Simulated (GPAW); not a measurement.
# Sb (Im-3m) in GPAW: notebook, part 2 of 2

GPAW 26.7.0. Earlier steps stand in the parts before.

### 4 Relaxation of cell and atoms, PBEsol+D3(BJ)+ATM

run.py

```python
from ase import Atoms
from ase.calculators.mixing import SumCalculator
from ase.filters import FrechetCellFilter
from ase.io import write
from ase.optimize import BFGS
from dftd3.ase import DFTD3
from gpaw import GPAW, PW, setup_paths

setup_paths.insert(0, '.')

atoms = Atoms(['Sb'],
              cell=[[-1.8713408863, 1.8713408863, 1.8713408863],
                    [1.8713408863, -1.8713408863, 1.8713408863],
                    [1.8713408863, 1.8713408863, -1.8713408863]],
              scaled_positions=[[0.0, 0.0, 0.0]],
              pbc=True)

calc = GPAW(mode=PW(600),
            xc='PBEsol',
            kpts={'size': (10, 10, 10), 'gamma': True},
            occupations={'name': 'fermi-dirac', 'width': 0.05},
            nbands=15,
            convergence={'density': 1e-05, 'forces': 0.0001},
            maxiter=150,
            txt='gpaw.txt')
atoms.calc = SumCalculator([calc, DFTD3(damping='d3bj', params_tweaks=dict(method='pbesol', atm=True))])
opt = BFGS(FrechetCellFilter(atoms), trajectory='relax.traj', logfile='-')
done = opt.run(fmax=0.02, steps=60)
calc.write('gs.gpw')
write('result.traj', atoms)
print('Converged:', done)
print('Cell:', atoms.cell.cellpar().round(4))
print('Volume:', round(atoms.get_volume(), 4))
print(atoms.get_scaled_positions().round(5))
```

Potentials or basis: PAW data sets generated in the run's folder for this functional, pw.

The run is started by

```sh
gpaw-setup -f PBEsol Sb
OMP_NUM_THREADS=1 python run.py
```

gpaw.txt:

```text
__  _  _
 | _ |_)|_||  |
 |__||  | ||/\| - 26.7.0

Input parameters:
  mode=PW(ecut=600.0),
  convergence={'density': 1e-05, 'forces': 0.0001},
  kpts=MonkhorstPack(size=(10, 10, 10), gamma=True),
  maxiter=150,
  nbands=15,
  occupations=Occupations(name='fermi-dirac', width=0.05),
  xc=XC(name='PBEsol')

Diagonalizing LCAO Hamiltonian
Converting LCAO to pw mode

       Sb

Atoms  # Å, Bohr magnetons
|   | symbol |        x |        y |        z |    initial magnetic moments |
|---|--------|----------|----------|----------|-----------------------------|
| 0 |     Sb | 0.000000 | 0.000000 | 0.000000 | ( 0.0000,  0.0000,  0.0000) |

Unit cell  # Å
| periodic |         x |         y |         z |  lengths |     angles |
|----------|-----------|-----------|-----------|----------|------------|
|      yes | -1.871341 |  1.871341 |  1.871341 | 3.241257 | 109.471221 |
|      yes |  1.871341 | -1.871341 |  1.871341 | 3.241257 | 109.471221 |
|      yes |  1.871341 |  1.871341 | -1.871341 | 3.241257 | 109.471221 |

Number of symmetries: 48
Symmetry operations  # r_c * U_cc + t_c -> r_c
|    | kind |            matrix            |
|----|------|------------------------------|
|  0 |  σ   |  1, 1, 1,  0, 0,-1,  0,-1, 0 |
|  1 |  C4  |  1, 1, 1,  0, 0,-1, -1, 0, 0 |
|  2 |  C2  |  1, 1, 1,  0,-1, 0,  0, 0,-1 |
|  3 |  S6  |  1, 1, 1,  0,-1, 0, -1, 0, 0 |
|  4 |  S6  |  1, 1, 1, -1, 0, 0,  0, 0,-1 |
|  5 |  C4  |  1, 1, 1, -1, 0, 0,  0,-1, 0 |
|  6 |  E   |  1, 0, 0,  0, 1, 0,  0, 0, 1 |
|  7 |  σ   |  1, 0, 0,  0, 1, 0, -1,-1,-1 |
|  8 |  σ   |  1, 0, 0,  0, 0, 1,  0, 1, 0 |
[... 202 lines left out ...]
Stress tensor  # eV/Ang^3
|         x |         y |         z |
|-----------|-----------|-----------|
|  0.002302 | -0.000000 |  0.000000 |
| -0.000000 |  0.002302 | -0.000000 |
|  0.000000 | -0.000000 |  0.002302 |

Forces  # eV/Ang
|       x |       y |       z |
|---------|---------|---------|
| 0.00000 | 0.00000 | 0.00000 |  # Sb   0

Interpolating wave functions to new cell

       Sb

Atoms  # Å, Bohr magnetons
|   | symbol |         x |        y |        z |    initial magnetic moments |
|---|--------|-----------|----------|----------|-----------------------------|
| 0 |     Sb | -0.000000 | 0.000000 | 0.000000 | ( 0.0000,  0.0000,  0.0000) |

Unit cell  # Å
| periodic |         x |         y |         z |  lengths |     angles |
|----------|-----------|-----------|-----------|----------|------------|
|      yes | -1.856722 |  1.856722 |  1.856722 | 3.215936 | 109.471221 |
|      yes |  1.856722 | -1.856722 |  1.856722 | 3.215936 | 109.471221 |
|      yes |  1.856722 |  1.856722 | -1.856722 | 3.215936 | 109.471221 |

Number of symmetries: 48
Symmetry operations  # r_c * U_cc + t_c -> r_c
|    | kind |            matrix            |
|----|------|------------------------------|
|  0 |  σ   |  1, 1, 1,  0, 0,-1,  0,-1, 0 |
|  1 |  C4  |  1, 1, 1,  0, 0,-1, -1, 0, 0 |
|  2 |  C2  |  1, 1, 1,  0,-1, 0,  0, 0,-1 |
|  3 |  S6  |  1, 1, 1,  0,-1, 0, -1, 0, 0 |
|  4 |  S6  |  1, 1, 1, -1, 0, 0,  0, 0,-1 |
|  5 |  C4  |  1, 1, 1, -1, 0, 0,  0,-1, 0 |
|  6 |  E   |  1, 0, 0,  0, 1, 0,  0, 0, 1 |
|  7 |  σ   |  1, 0, 0,  0, 1, 0, -1,-1,-1 |
|  8 |  σ   |  1, 0, 0,  0, 0, 1,  0, 1, 0 |
[... 202 lines left out ...]
Stress tensor  # eV/Ang^3
|         x |         y |         z |
|-----------|-----------|-----------|
| -0.007897 |  0.000000 | -0.000000 |
|  0.000000 | -0.007897 | -0.000000 |
| -0.000000 | -0.000000 | -0.007897 |

Forces  # eV/Ang
|        x |       y |        z |
|----------|---------|----------|
| -0.00000 | 0.00000 | -0.00000 |  # Sb   0

Interpolating wave functions to new cell

       Sb

Atoms  # Å, Bohr magnetons
|   | symbol |         x |        y |        z |    initial magnetic moments |
|---|--------|-----------|----------|----------|-----------------------------|
| 0 |     Sb | -0.000000 | 0.000000 | 0.000000 | ( 0.0000,  0.0000,  0.0000) |

Unit cell  # Å
| periodic |         x |         y |         z |  lengths |     angles |
|----------|-----------|-----------|-----------|----------|------------|
|      yes | -1.839616 |  1.839616 |  1.839616 | 3.186308 | 109.471221 |
|      yes |  1.839616 | -1.839616 |  1.839616 | 3.186308 | 109.471221 |
|      yes |  1.839616 |  1.839616 | -1.839616 | 3.186308 | 109.471221 |

Number of symmetries: 48
Symmetry operations  # r_c * U_cc + t_c -> r_c
|    | kind |            matrix            |
|----|------|------------------------------|
|  0 |  σ   |  1, 1, 1,  0, 0,-1,  0,-1, 0 |
|  1 |  C4  |  1, 1, 1,  0, 0,-1, -1, 0, 0 |
|  2 |  C2  |  1, 1, 1,  0,-1, 0,  0, 0,-1 |
|  3 |  S6  |  1, 1, 1,  0,-1, 0, -1, 0, 0 |
|  4 |  S6  |  1, 1, 1, -1, 0, 0,  0, 0,-1 |
|  5 |  C4  |  1, 1, 1, -1, 0, 0,  0,-1, 0 |
|  6 |  E   |  1, 0, 0,  0, 1, 0,  0, 0, 1 |
|  7 |  σ   |  1, 0, 0,  0, 1, 0, -1,-1,-1 |
|  8 |  σ   |  1, 0, 0,  0, 0, 1,  0, 1, 0 |
[... 202 lines left out ...]
Stress tensor  # eV/Ang^3
|         x |         y |         z |
|-----------|-----------|-----------|
| -0.021202 |  0.000000 |  0.000000 |
|  0.000000 | -0.021202 |  0.000000 |
|  0.000000 |  0.000000 | -0.021202 |

Forces  # eV/Ang
|       x |        y |        z |
|---------|----------|----------|
| 0.00000 | -0.00000 | -0.00000 |  # Sb   0

# Writing to gs.gpw (mode='')
```

stdout:

```text
Step          Energy          fmax
BFGS:    0       -5.133569        0.549003
BFGS:    1       -5.143371        0.297181
BFGS:    2       -5.147142        0.015984
Converged: True
Cell: [  3.1863   3.1863   3.1863 109.4712 109.4712 109.4712]
Volume: 24.9024
[[0. 0. 0.]]
```

Results:

| Property | Result |
| --- | --- |
| Free energy | -5.1518 eV |
| Relaxed volume | 24.90 Å³/atom |
| Relaxed cell | a = 3.186 Å, b = 3.186 Å, c = 3.186 Å, α = 109.47°, β = 109.47°, γ = 109.47° |
| Space group after relaxing (to 0.05 Å) | Im-3m (No. 229) |
| Energy gained by relaxing | 13.6 meV/atom |
| Ionic steps | 3 |
| Pressure after relaxing | 0.1 GPa |
| Band gap on the k mesh | none (metal or under the smearing width) |
| Dispersion energy per atom | -0.517 eV |

Step by step:
```csv
step,energy change (eV),largest force (eV/Å),pressure (GPa),volume (Å³)
1,0.0000,0.0000,-3.36,26.21
2,-0.0098,0.0000,-1.86,25.60
3,-0.0136,0.0000,0.10,24.90
```

Final structure:
```
Sb
1.0
    -1.83962    1.83962    1.83962
     1.83962   -1.83962    1.83962
     1.83962    1.83962   -1.83962
Sb
1
Cartesian
  0.0000 0.0000 0.0000
```

Levels at points of the mesh, in eV from the Fermi level:
```tsv
k point	band 5	band 6	band 7	band 8	band 9	band 10	band 11
(0.00, 0.00, 0.00)	-29.10	-13.46	6.11	6.11	6.11	11.71	11.71
(0.50, 0.50, 0.00)	-29.04	-8.92	-6.08	1.87	3.99	6.83	7.26
(0.50, 0.50, 0.50)	-29.05	-5.21	-2.16	-2.16	-2.16	2.83	2.83
```

Caveat: the real-space grid changes only in steps as the cell moves; pairwise dispersion overbinds metals, which lowers pressure and volume.

### 5 Overview

```tsv
level	gap on the mesh (eV)	pressure (GPa)	relaxed volume (Å³/atom)
PBEsol+D3	none	0.0	25.52
PBEsol+D3(BJ)	none	0.1	24.75
PBEsol+D3(BJ)+ATM	none	0.1	24.90
```

Alike in all rows: task relaxation of cell and atoms; potentials or basis PAW data sets generated in the run's folder for this functional, pw; no spin polarisation; cell relaxed; k mesh 10 × 10 × 10; cutoff (eV) 600; smearing fermi-dirac 0.05 eV.

Caveats: the real-space grid changes only in steps as the cell moves; pairwise dispersion overbinds metals, which lowers pressure and volume.

Absolute energies hang on the potentials; compare differences alone.
